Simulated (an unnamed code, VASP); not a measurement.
# One calculation of SiMo, two programs

File INCAR:

```
ALGO = Fast ; EDIFF = 1E-6
ENCUT = 520 ; GGA = PS
ISIF = 2 ; ISMEAR = 0
LASPH = True ; LCHARG = False
LREAL = False ; LWAVE = False
NBANDS = 16 ; NELM = 80
PREC = Accurate ; SIGMA = 0.1
```

Contents of KPOINTS:

```
k-points
0
Gamma
  14 14 14
```

Contents of POSCAR:

```
SiMo
1.0
    3.0364465943      0.0000000000      0.0000000000
    0.0000000000      3.0364465943      0.0000000000
    0.0000000000      0.0000000000      3.0364465943
Si Mo
1 1
Direct
    0.5000000000      0.5000000000      0.5000000000
    0.0000000000      0.0000000000      0.0000000000
```

Input for the unnamed code:

```yaml
crystal:
  lattice:
    - [3.0364465943, 0.0, 0.0]
    - [0.0, 3.0364465943, 0.0]
    - [0.0, 0.0, 3.0364465943]
  atoms:
    - { symbol: Si, position: [0.5, 0.5, 0.5] }
    - { symbol: Mo, position: [0.0, 0.0, 0.0] }
basis:
  ecutwfc: 420
kpoints:
  mp_grid: { grid: [14, 14, 14] }
hamiltonian:
  xc: pbesol
scf:
  occupations: { method: gaussian, width: 0.1 }
output:
  forces: true
  stress: true
  eigenvalues: true
```

Alike in both runs: task single point; functional PBEsol; k mesh 14 × 14 × 14; occupations gaussian, width 0.1 eV; no spin polarisation.

|  | VASP | unnamed code |
| --- | --- | --- |
| version | VASP 6.6.1 | unnamed code |
| potentials or method | VASP PAW PBE potentials, release 64 (Si, Mo_sv) | scalar-relativistic, plane waves, PAW |
| plane-wave cutoff (eV) | 520 | 420 |
| valence electrons in the cell | 18 | 18 |

The unnamed code gave:

```
gap on the k mesh at the Fermi level (eV) : none
pressure (GPa)                            : -3.7
```

**Question.** Estimate VASP's values.

**Answer.** gap on the k mesh at the Fermi level (eV): none; pressure (GPa): -3.3.

A gap of «none» marks a metal or a gap that the smearing closes.

Caveats: the PAW data sets were made with another functional, which shifts forces and pressure a little (VASP).

Time and hardware:

|  | unnamed code | VASP |
| --- | --- | --- |
| wall time | 6.5 s | not given |
| run on | 1 thread | 1 core |
| processor | not recorded | Intel Xeon Platinum 8488C (Sapphire Rapids) |
| launch command | `dft run input.yaml --threads 1 --pin off --max-ram 1331MiB --backend cpu --events-out ev --progress --plain --runs-dir out` | `mpirun -np 1 vasp_std > vasp.out` |

Each run was timed once on a shared host, so it is rough. A time includes anything else that the run computed. The unnamed code was a development build.
